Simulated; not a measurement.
# NaLuS2: elastic constants, part 2 of 3

Aim: the elastic tensor from the stress of slightly strained cells, and the moduli that follow. Runs: cell and atoms relaxed (PAW); reference run (PAW and LAPW).

DFT PBEsol. Earlier steps stand in the parts before.

## (4) Reference run, PAW

The input, input.yaml:

```yaml
crystal:
  lattice:
    - [1.92442188269, 1.11106549201, 6.58466098233]
    - [-1.92442188269, 1.11106549201, 6.58466098233]
    - [0.0, -2.22213098401, 6.58466098233]
  atoms:
    - { symbol: Na, position: [0.5, 0.5, 0.5] }
    - { symbol: Lu, position: [0.0, 0.0, 0.0] }
    - { symbol: S, position: [0.258686414199, 0.258686414199, 0.258686414199] }
    - { symbol: S, position: [0.741313585801, 0.741313585801, 0.741313585801] }
kpoints:
  mp_grid: { grid: [6, 6, 6] }
scf:
  occupations: { method: fixed }
hamiltonian:
  xc: pbesol
  pseudopotentials: { kind: paw }
elastic:
  mode: relaxed_ion
  stencil: two_point
  amplitude: 0.005
```

Run with:

```console
$ dft run input.yaml --threads 2 --pin off --max-ram 5120MiB --backend cpu --events-out ev --progress --plain --runs-dir out
```

Output:

```text
Engine: dft
Pseudopotentials: kind: paw
Pseudopotential: Na, paw, valence charge 9, recommended cutoff 420 eV (normal), Na.paw
Pseudopotential: Lu, paw, valence charge 25, recommended cutoff 420 eV (normal), Lu.paw
Pseudopotential: S, paw, valence charge 6, recommended cutoff 420 eV (normal), S.paw
Functional definition: PBEsol
  exchange = pbesol_x
  correlation = pbesol_c
Crystal: 4 atoms, lattice volume = 84.474 Å³
Basis set: ecut = 420 eV, 1661 PW (Γ), exchange–correlation on 96×96×96 points (8 copies of the dense FFT grid, shifted against one another)
Bands: 28, of which v1, the nominal top of the filled ones, is band 23 counted from 1 (22 counted from 0)
Symmetry: 12 space group operations
Space group: R-3m (ITA 166), of the structure as read, at distance tolerance 4.4e-5 Å
k-points: 32 of 216
Non-local potential: Na, projectors of the file, l = 0: 3, l = 1: 2, l = 2: 1
Non-local potential: Lu, projectors of the file, l = 0: 3, l = 1: 2, l = 2: 2, l = 3: 3
Non-local potential: S, projectors of the file, l = 0: 2, l = 1: 2, l = 2: 2
PAW form: soft (Blöchl's): semilocal exchange-correlation on the pseudo side does not see the compensation charge
PAW frozen core: Na, regenerated for the run's functional, and the local potential with it (the file was generated under x = pbe(κ = 0.804, μ = 0.2195149727645171), c = pbe(β = 0.06672455060314922))
PAW frozen core: Lu, regenerated for the run's functional, and the local potential with it (the file was generated under x = pbe(κ = 0.804, μ = 0.2195149727645171), c = pbe(β = 0.06672455060314922))
PAW frozen core: S, regenerated for the run's functional, and the local potential with it (the file was generated under x = pbe(κ = 0.804, μ = 0.2195149727645171), c = pbe(β = 0.06672455060314922))
PAW one-centre angular grid: Na, 110 points (default); XC on 64 Gauss nodes
PAW one-centre angular grid: Lu, 590 points (default); XC on 64 Gauss nodes
PAW one-centre angular grid: S, 110 points (default); XC on 64 Gauss nodes
Initial density: superposition of atomic densities (neutral atoms: chi_scale 0, normalization atom), corrected by the library's trained network
Initial wavefunctions: pseudopotential atomic-orbital guess
Functional: x = pbesol(κ = 0.804, μ = 0.12345679012345678), c = pbesol(β = 0.046)
SCF iter   1: F=—  HF=-17864.554443 eV  |F-HF|=—  |Δ(HF+E_count)|=         —  Δρ=4.48e-3  dr2=2.93e-2  ethr=1.77e-3  ⟨swp⟩=5.2  Hψ=3671  notcnv=0  defer=74
preconditioner: auto → Resta (q_TF=auto, 2.465 Å⁻¹)  ε∞=4.2  [insulator: Δε(μ)=1.990 eV  Ē_g=14.580 eV  n_scr=22 (ndim 8)  ℏωp=26.2 eV  f_vac=0.034  ε∞_Penn≈4.2]
SCF iter   2: F=—  HF=-17864.545238 eV  |F-HF|=—  |Δ(HF+E_count)|=   9.21e-3  Δρ=1.71e-3  dr2=3.67e-3  ethr=6.36e-5  ⟨swp⟩=2.9  Hψ=2006  notcnv=0  defer=95
SCF iter   3: F=—  HF=-17864.544702 eV  |F-HF|=—  |Δ(HF+E_count)|=   5.36e-4  Δρ=5.59e-4  dr2=2.25e-4  ethr=7.98e-6  ⟨swp⟩=2.9  Hψ=1455  notcnv=0  defer=95
SCF iter   4: F=—  HF=-17864.544774 eV  |F-HF|=—  |Δ(HF+E_count)|=   7.18e-5  Δρ=3.19e-4  dr2=7.50e-5  ethr=4.89e-7  ⟨swp⟩=3.0  Hψ=1997  notcnv=0  defer=95
SCF iter   5: F=—  HF=-17864.544720 eV  |F-HF|=—  |Δ(HF+E_count)|=   5.32e-5  Δρ=8.43e-5  dr2=6.94e-6  ethr=1.63e-7  ⟨swp⟩=3.0  Hψ=1885  notcnv=0  defer=85
SCF iter   6: F=—  HF=-17864.544711 eV  |F-HF|=—  |Δ(HF+E_count)|=   9.58e-6  Δρ=2.48e-5  dr2=4.64e-7  ethr=1.51e-8  ⟨swp⟩=3.3  Hψ=1972  notcnv=0  defer=54
SCF iter   7: F=—  HF=-17864.544742 eV  |F-HF|=—  |Δ(HF+E_count)|=   3.16e-5  Δρ=5.13e-6  dr2=2.05e-8  ethr=1.01e-9  ⟨swp⟩=2.1  Hψ=1584  notcnv=0  defer=36
SCF iter   8: F=—  HF=-17864.544742 eV  |F-HF|=—  |Δ(HF+E_count)|=   7.77e-9  Δρ=1.37e-6  dr2=1.10e-9  ethr=4.46e-11  ⟨swp⟩=2.3  Hψ=1692  notcnv=0  defer=36
SCF iter   9: F=—  HF=-17864.544742 eV  |F-HF|=—  |Δ(HF+E_count)|=  8.80e-10  Δρ=6.65e-7  dr2=2.10e-10  ethr=2.39e-12  ⟨swp⟩=2.7  Hψ=1688  notcnv=0  defer=36
SCF iter  10: F=—  HF=-17864.544742 eV  |F-HF|=—  |Δ(HF+E_count)|=  1.46e-11  Δρ=2.19e-7  dr2=3.34e-11  ethr=4.58e-13 (applied; sched 1.00e-12)  ⟨swp⟩=3.3  Hψ=2026  notcnv=0  defer=36
SCF iter  11: F=—  HF=-17864.544742 eV  |F-HF|=—  |Δ(HF+E_count)|=  1.09e-11  Δρ=4.43e-8  dr2=1.75e-12  ethr=7.25e-14 (applied; sched 1.00e-12)  ⟨swp⟩=2.3  Hψ=1600  notcnv=0  defer=36
SCF iter  12: F=—  HF=-17864.544742 eV  |F-HF|=—  |Δ(HF+E_count)|=    0.00e0  Δρ=1.50e-8  dr2=3.13e-13  ethr=3.80e-15 (applied; sched 1.00e-12)  ⟨swp⟩=3.4  Hψ=1976  notcnv=0  defer=36
SCF iter  13: F=-17864.544742 eV  HF=-17864.544742 eV  |F-HF|=0.00e0  |Δ(HF+E_count)|=  3.64e-12  Δρ=6.71e-9  dr2=4.33e-14  ethr=1.00e-12  ⟨swp⟩=13.4  Hψ=6097  notcnv=0
SCF 1 converged in 13 iterations: F = -17864.544742 eV  dr2 = 4.33e-14
relax step   1: F+E_penalty+E_count = -17864.54474249 eV  Δ(F+E_penalty+E_count) = +0.000e0 eV  max|allowed force component| = 1.964e-4 eV/Å  Δτ_max = 0.0000 Å  (13 SCF iters, accepted)
Initial density: handed on by an earlier stage of this run
Initial wavefunctions: pseudopotential atomic-orbital guess (no wavefunctions were taken with the density)
iter 1 solved again at ethr=3.26e-8 eV; its pass at ethr=3.10e-3 eV (dr2=1.50e-5 eV) is discarded
SCF iter   1: F=—  HF=-17864.544712 eV  |F-HF|=—  |Δ(HF+E_count)|=         —  Δρ=4.12e-5  dr2=6.90e-6  ethr=3.26e-8  ⟨swp⟩=5.2  Hψ=7453  notcnv=0  defer=94
preconditioner: auto → Resta (q_TF=auto, 2.465 Å⁻¹)  ε∞=4.2  [insulator: Δε(μ)=2.079 eV  Ē_g=14.600 eV  n_scr=22 (ndim 8)  ℏωp=26.2 eV  f_vac=0.028  ε∞_Penn≈4.2]
SCF iter   2: F=—  HF=-17864.544706 eV  |F-HF|=—  |Δ(HF+E_count)|=   5.53e-6  Δρ=1.28e-5  dr2=7.20e-7  ethr=1.50e-8  ⟨swp⟩=2.0  Hψ=1071  notcnv=0  defer=82
SCF iter   3: F=—  HF=-17864.544743 eV  |F-HF|=—  |Δ(HF+E_count)|=   3.61e-5  Δρ=4.05e-6  dr2=1.61e-8  ethr=1.57e-9  ⟨swp⟩=2.1  Hψ=1401  notcnv=0  defer=53
SCF iter   4: F=—  HF=-17864.544742 eV  |F-HF|=—  |Δ(HF+E_count)|=   1.68e-8  Δρ=2.83e-6  dr2=9.28e-9  ethr=3.49e-11  ⟨swp⟩=3.0  Hψ=2041  notcnv=0  defer=53
SCF iter   5: F=—  HF=-17864.544742 eV  |F-HF|=—  |Δ(HF+E_count)|=   3.16e-9  Δρ=5.88e-7  dr2=9.19e-10  ethr=2.02e-11  ⟨swp⟩=2.0  Hψ=1373  notcnv=0  defer=53
SCF iter   6: F=—  HF=-17864.544742 eV  |F-HF|=—  |Δ(HF+E_count)|=  1.31e-10  Δρ=2.42e-7  dr2=7.47e-11  ethr=2.00e-12  ⟨swp⟩=2.1  Hψ=1527  notcnv=0  defer=53
SCF iter   7: F=—  HF=-17864.544742 eV  |F-HF|=—  |Δ(HF+E_count)|=  7.28e-12  Δρ=7.05e-8  dr2=8.06e-12  ethr=1.62e-13 (applied; sched 1.00e-12)  ⟨swp⟩=2.0  Hψ=1575  notcnv=0  defer=53
SCF iter   8: F=—  HF=-17864.544742 eV  |F-HF|=—  |Δ(HF+E_count)|=    0.00e0  Δρ=2.05e-8  dr2=2.80e-13  ethr=1.75e-14 (applied; sched 1.00e-12)  ⟨swp⟩=2.5  Hψ=1757  notcnv=0  defer=53
SCF iter   9: F=-17864.544742 eV  HF=-17864.544742 eV  |F-HF|=3.64e-12  |Δ(HF+E_count)|=    0.00e0  Δρ=6.69e-9  dr2=3.98e-14  ethr=1.00e-12  ⟨swp⟩=6.0  Hψ=4609  notcnv=0
SCF 2 converged in 9 iterations: F = -17864.544742 eV  dr2 = 3.98e-14
relax step   2: F+E_penalty+E_count = -17864.54474249 eV  Δ(F+E_penalty+E_count) = +3.274e-11 eV  max|allowed force component| = 1.972e-4 eV/Å  Δτ_max = 0.0000 Å  (9 SCF iters, rejected (line search))
Initial wavefunctions: those handed on with the density
iter 1 solved again at ethr=1.00e-12 eV; its pass at ethr=3.10e-3 eV (dr2=4.17e-10 eV) is discarded
SCF iter   1: F=—  HF=-17864.544747 eV  |F-HF|=—  |Δ(HF+E_count)|=         —  Δρ=5.94e-7  dr2=5.49e-10  ethr=1.00e-12  ⟨swp⟩=3.2  Hψ=4273  notcnv=0  defer=54
SCF iter   2: F=—  HF=-17864.544742 eV  |F-HF|=—  |Δ(HF+E_count)|=   4.25e-6  Δρ=3.34e-7  dr2=1.13e-10  ethr=1.00e-12  ⟨swp⟩=2.1  Hψ=1584  notcnv=0  defer=54
SCF iter   3: F=—  HF=-17864.544742 eV  |F-HF|=—  |Δ(HF+E_count)|=  2.91e-11  Δρ=9.06e-8  dr2=1.00e-11  ethr=2.45e-13 (applied; sched 1.00e-12)  ⟨swp⟩=2.1  Hψ=1513  notcnv=0  defer=54
SCF iter   4: F=—  HF=-17864.544742 eV  |F-HF|=—  |Δ(HF+E_count)|=    0.00e0  Δρ=2.68e-8  dr2=4.02e-13  ethr=2.17e-14 (applied; sched 1.00e-12)  ⟨swp⟩=2.1  Hψ=1426  notcnv=0  defer=54
SCF iter   5: F=—  HF=-17864.544742 eV  |F-HF|=—  |Δ(HF+E_count)|=    0.00e0  Δρ=2.22e-8  dr2=3.20e-13  ethr=1.00e-12  ⟨swp⟩=7.0  Hψ=5085  notcnv=0  recentre
SCF iter   6: F=-17864.544742 eV  HF=-17864.544742 eV  |F-HF|=0.00e0  |Δ(HF+E_count)|=    0.00e0  Δρ=4.39e-9  dr2=1.25e-14  ethr=1.00e-12  ⟨swp⟩=4.5  Hψ=5049  notcnv=0
SCF 3 converged in 6 iterations: F = -17864.544742 eV  dr2 = 1.25e-14
relax step   3: F+E_penalty+E_count = -17864.54474250 eV  Δ(F+E_penalty+E_count) = -4.075e-9 eV  max|allowed force component| = 1.100e-8 eV/Å  Δτ_max = 0.0000 Å  (6 SCF iters, accepted)
[... 34 lines left out ...]
relax step   1: F+E_penalty+E_count = -17864.54371420 eV  Δ(F+E_penalty+E_count) = +0.000e0 eV  max|allowed force component| = 2.646e-2 eV/Å  Δτ_max = 0.0000 Å  (14 SCF iters, accepted)
[... 20 lines left out ...]
relax step   1: F+E_penalty+E_count = -17864.54439238 eV  Δ(F+E_penalty+E_count) = +0.000e0 eV  max|allowed force component| = 3.095e-2 eV/Å  Δτ_max = 0.0000 Å  (13 SCF iters, accepted)
[... 13 lines left out ...]
relax step   2: F+E_penalty+E_count = -17864.54455422 eV  Δ(F+E_penalty+E_count) = -1.618e-4 eV  max|allowed force component| = 9.637e-4 eV/Å  Δτ_max = 0.0053 Å  (10 SCF iters, accepted)
SCF iter   1: F=—  HF=-17864.544559 eV  |F-HF|=—  |Δ(HF+E_count)|=         —  Δρ=4.43e-6  dr2=2.63e-8  ethr=7.93e-10  ⟨swp⟩=4.5  Hψ=7017  notcnv=0  defer=111
SCF iter   2: F=—  HF=-17864.544554 eV  |F-HF|=—  |Δ(HF+E_count)|=   4.27e-6  Δρ=2.58e-6  dr2=8.10e-9  ethr=5.72e-11  ⟨swp⟩=2.0  Hψ=3687  notcnv=0  defer=109
SCF iter   3: F=—  HF=-17864.544554 eV  |F-HF|=—  |Δ(HF+E_count)|=   1.93e-9  Δρ=4.13e-7  dr2=1.10e-10  ethr=1.76e-11  ⟨swp⟩=2.0  Hψ=2861  notcnv=0  defer=109
SCF iter   4: F=—  HF=-17864.544554 eV  |F-HF|=—  |Δ(HF+E_count)|=  2.91e-11  Δρ=2.06e-7  dr2=2.75e-11  ethr=2.39e-13 (applied; sched 1.00e-12)  ⟨swp⟩=3.5  Hψ=4611  notcnv=0  defer=109
SCF iter   5: F=—  HF=-17864.544554 eV  |F-HF|=—  |Δ(HF+E_count)|=  1.82e-11  Δρ=1.30e-7  dr2=9.66e-12  ethr=5.98e-14 (applied; sched 1.00e-12)  ⟨swp⟩=3.0  Hψ=4181  notcnv=0  defer=109
SCF iter   6: F=—  HF=-17864.544554 eV  |F-HF|=—  |Δ(HF+E_count)|=  1.09e-11  Δρ=3.96e-8  dr2=1.01e-12  ethr=2.10e-14 (applied; sched 1.00e-12)  ⟨swp⟩=3.1  Hψ=3932  notcnv=0  defer=109
SCF iter   7: F=—  HF=-17864.544554 eV  |F-HF|=—  |Δ(HF+E_count)|=    0.00e0  Δρ=1.11e-8  dr2=8.52e-14  ethr=1.00e-12  ⟨swp⟩=5.1  Hψ=11854  notcnv=0
SCF iter   8: F=-17864.544554 eV  HF=-17864.544554 eV  |F-HF|=3.64e-12  |Δ(HF+E_count)|=    0.00e0  Δρ=3.35e-9  dr2=7.31e-15  ethr=1.00e-12  ⟨swp⟩=6.0  Hψ=8806  notcnv=0
SCF 29 converged in 8 iterations: F = -17864.544554 eV  dr2 = 7.31e-15
relax step   3: F+E_penalty+E_count = -17864.54455436 eV  Δ(F+E_penalty+E_count) = -1.433e-7 eV  max|allowed force component| = 4.965e-6 eV/Å  Δτ_max = 0.0001 Å  (8 SCF iters, accepted)
iter 1 solved again at ethr=1.00e-12 eV; its pass at ethr=3.10e-3 eV (dr2=2.24e-11 eV) is discarded
SCF iter   1: F=—  HF=-17864.544559 eV  |F-HF|=—  |Δ(HF+E_count)|=         —  Δρ=2.70e-7  dr2=2.33e-11  ethr=1.00e-12  ⟨swp⟩=2.1  Hψ=7258  notcnv=0  defer=108
SCF iter   2: F=—  HF=-17864.544554 eV  |F-HF|=—  |Δ(HF+E_count)|=   4.26e-6  Δρ=1.21e-7  dr2=5.27e-12  ethr=5.06e-14 (applied; sched 1.00e-12)  ⟨swp⟩=3.2  Hψ=5000  notcnv=0  defer=108
SCF iter   3: F=—  HF=-17864.544554 eV  |F-HF|=—  |Δ(HF+E_count)|=    0.00e0  Δρ=8.36e-8  dr2=2.34e-12  ethr=1.14e-14 (applied; sched 1.00e-12)  ⟨swp⟩=1.1  Hψ=1979  notcnv=0  defer=108
SCF iter   4: F=—  HF=-17864.544554 eV  |F-HF|=—  |Δ(HF+E_count)|=  3.64e-12  Δρ=5.68e-8  dr2=9.77e-13  ethr=5.08e-15 (applied; sched 1.00e-12)  ⟨swp⟩=1.6  Hψ=2280  notcnv=0  defer=108
SCF iter   5: F=—  HF=-17864.544554 eV  |F-HF|=—  |Δ(HF+E_count)|=    0.00e0  Δρ=4.37e-8  dr2=5.67e-13  ethr=2.12e-15 (applied; sched 1.00e-12)  ⟨swp⟩=1.1  Hψ=1906  notcnv=0  defer=108
SCF iter   6: F=—  HF=-17864.544554 eV  |F-HF|=—  |Δ(HF+E_count)|=    0.00e0  Δρ=1.84e-8  dr2=1.30e-13  ethr=1.23e-15 (applied; sched 1.00e-12)  ⟨swp⟩=1.9  Hψ=2208  notcnv=0  defer=108
SCF iter   7: F=-17864.544554 eV  HF=-17864.544554 eV  |F-HF|=0.00e0  |Δ(HF+E_count)|=    0.00e0  Δρ=1.71e-8  dr2=8.82e-14  ethr=1.00e-12  ⟨swp⟩=5.3  Hψ=8332  notcnv=0
SCF 30 converged in 7 iterations: F = -17864.544554 eV  dr2 = 8.82e-14
SCF converged after 10 iterations
Free energy (F): -17864.544742 eV
Harris-Foulkes:  -17864.544742 eV  (|F-HF|=3.64e-12)
Internal energy: -17864.544742 eV  (E = F + TS)
E sigma→0 (E₀):  -17864.544742 eV
Fermi energy:    7.445696 eV
--- Per-component energies (eV) ---
  E_band       = -275.065423
  E_kinetic    = 756.718098
  E_local      = -9648.235320  (includes V_loc(G=0)·N_el)
  E_nonlocal   = 754.415044
  E_hartree    = 4023.213857
  E_xc         = -449.948962
  E_vxc        = -485.606479  (∫ρ·V_xc dr)
  E_paw        = -8676.893890  (= ΣΔE_a)
  E_vpaw       = 301.215495  (= ΣTr[D̂ρ^β])
  E_aug_tail   = 0.000022  (compensation charges beyond the density's cutoff)
  E_ewald      = -4625.184350
  E_core_change = 1.370760  (= ΣΔE_core)
  E_smearing   = -0.000000  (= −TS)
  E_closure    = 0.000000  (closes the sum)
  Σ components = -17864.544742   (vs F -17864.544742, Δ=0.00e0)
--- Forces (eV/Å), atoms counted from 1 ---
  atom   1  Na    -0.00000000    -0.00000000    -0.00000000
  atom   2  Lu     0.00000000     0.00000000     0.00000000
  atom   3  S     -0.00000000    -0.00000000     0.00000001
  atom   4  S      0.00000000     0.00000000    -0.00000001
  max |Σ_I F_I| component: 1.89e-29 eV/Å
--- Stress (GPa, compression-positive) ---
        0.059127       0.000000       0.000000
        0.000000       0.059127      -0.000000
        0.000000      -0.000000       0.014798
  P = ⅓ Tr σ = 0.0444 GPa (0.444 kbar)
--- Band table (eV; the first three rows and the last of 32) ---
  k-point 0: bands = ["-47.4490", "-42.7920", "-18.2220", "-18.1013", "-18.1013", "-14.8825", "-14.8751", "-14.8751", "-4.6848", "-3.5356", "3.4800", "3.7362", "3.7362", "3.7413", "3.7912", "3.8144", "3.8144", "3.8433", "5.6156", "5.6156", "7.1899", "7.4457", "7.4457", "11.0636", "11.0636", "11.2682", "11.3437", "12.7420"]
  k-point 1: bands = ["-47.4479", "-42.7918", "-18.2123", "-18.1463", "-18.1110", "-14.8817", "-14.8809", "-14.8765", "-4.4464", "-3.5565", "3.6910", "3.7301", "3.7468", "3.7578", "3.7943", "3.8128", "3.8254", "3.9329", "5.1810", "5.6963", "6.2111", "7.0781", "7.1915", "10.7370", "11.6039", "11.6808", "12.4028", "12.9314"]
  k-point 2: bands = ["-47.4455", "-42.7913", "-18.2354", "-18.1919", "-18.1304", "-14.8946", "-14.8794", "-14.8781", "-3.9551", "-3.5579", "3.6933", "3.7448", "3.7624", "3.7935", "3.8021", "3.8030", "3.8138", "4.2399", "4.8145", "4.9982", "5.7419", "6.5252", "6.6503", "10.2091", "12.5636", "12.7089", "13.0783", "13.7440"]
  k-point 31: bands = ["-47.4490", "-42.7920", "-18.2218", "-18.1013", "-18.1013", "-14.8833", "-14.8751", "-14.8751", "-4.5390", "-3.7449", "3.6812", "3.7351", "3.7351", "3.7890", "3.8143", "3.8143", "3.8433", "4.3408", "5.6659", "5.6659", "5.7837", "7.3396", "7.3396", "11.0781", "11.1114", "11.1114", "12.9829", "13.7199"]
--- Elastic constants: 3 strain directions × 2 members + reference (group order 12) ---
  dense FFT box of the reference and of every strained cell: 48×48×48
  strains applied: 11, 33, 23; error gains: componentwise 1.00 (the most a stress slope's error grows in a printed constant), spectral 1.41 (1 for all six strains in a standard setting)
  reference relaxed by the batch: 3 steps; max|allowed force component| 1.96e-4 eV/Å at the deck's positions, 1.10e-8 at the last accepted step, 1.46e-8 by the solve of record
  largest displacement 2.1e-5 Å; the constants are those of the deck's cell at these positions:
  atoms:
    - { symbol: Na, position: [0.5, 0.5, 0.49999999999999994] }
    - { symbol: Lu, position: [-2.012770668321894e-37, 2.044507575360867e-37, 1.5868453519522294e-39] }
    - { symbol: S, position: [0.2586874653993131, 0.2586874653993131, 0.25868746539931303] }
    - { symbol: S, position: [0.741312534600687, 0.741312534600687, 0.7413125346006869] }
  C = ∂σ_k/∂η_j (tension-positive GPa; Voigt order 11 22 33 23 13 12):
       117.941     28.679     25.862      6.814      0.000     -0.000
        28.679    117.941     25.862     -6.814     -0.000     -0.000
        25.809     25.809     75.910     -0.000     -0.000     -0.000
         6.819     -6.819     -0.000     28.878     -0.000     -0.000
         0.000     -0.000      0.000      0.000     28.878      6.819
        -0.000      0.000     -0.000     -0.000      6.814     44.631
  reference stress σ⁰ (GPa):     -0.059     -0.059     -0.015      0.000     -0.000     -0.000
  C* (energy form; C + prestress term) asymmetry max|C*_kj − C*_jk| = 8.300e-3 GPa — a small one proves nothing (zero by symmetry where the batch's group is 432, −43m or m−3m); a large one is finite-difference/SCF noise where every solve meets its electron count
  moduli (Voigt/Reuss/Hill, GPa): K = 52.50/50.21/51.35   G = 35.91/33.22/34.57   E = 84.69   ν = 0.225
  mechanically stable: yes (min eigenvalue of sym C = 26.34 GPa)
  strain η (Voigt 11):  stress-route row diagonal C_11 = 117.94 GPa, energy-path curvature d²(F+E_count+ΔE)/dδ²/Ω₀ = 117.97 GPa
         δ    σ_11 (GPa)             F (eV)   n_scf  n_hpsi   n_pw
    -5.000e-3      -0.6571      -17864.5438077       7   30877   1661   relax 4 steps, max|allowed force component| 1.52e-5 eV/Å
     5.000e-3       0.5223      -17864.5441297       6   30214   1689   relax 3 steps, max|allowed force component| 2.64e-6 eV/Å
  strain η (Voigt 33):  stress-route row diagonal C_33 = 75.91 GPa, energy-path curvature d²(F+E_count+ΔE)/dδ²/Ω₀ = 75.87 GPa
         δ    σ_33 (GPa)             F (eV)   n_scf  n_hpsi   n_pw
    -5.000e-3      -0.3981      -17864.5442004       7   14671   1663   relax 3 steps, max|allowed force component| 3.08e-7 eV/Å
     5.000e-3       0.3610      -17864.5442880       8   17494   1678   relax 3 steps, max|allowed force component| 5.74e-7 eV/Å
  strain η (Voigt 23):  stress-route row diagonal C_44 = 28.88 GPa, energy-path curvature d²(F+E_count+ΔE)/dδ²/Ω₀ = 28.89 GPa
         δ    σ_23 (GPa)             F (eV)   n_scf  n_hpsi   n_pw
    -5.000e-3      -0.1431      -17864.5445568       8   31734   1669   relax 4 steps, max|allowed force component| 1.78e-7 eV/Å
     5.000e-3       0.1457      -17864.5445544       7   30493   1669   relax 3 steps, max|allowed force component| 4.96e-6 eV/Å
```

Wall time 2.3 min (2 threads of Arm Neoverse V1, shared host); peak memory 0.54 GiB.

C in GPa (Voigt order xx, yy, zz, yz, xz, xy):

```
117.9  28.7  25.8   6.8   0.0   0.0
 28.7 117.9  25.8  -6.8   0.0   0.0
 25.8  25.8  75.9   0.0   0.0   0.0
  6.8  -6.8   0.0  28.9   0.0   0.0
  0.0   0.0   0.0   0.0  28.9   6.8
  0.0   0.0   0.0   0.0   6.8  44.6
```

(Continued in part 3 of 3.)
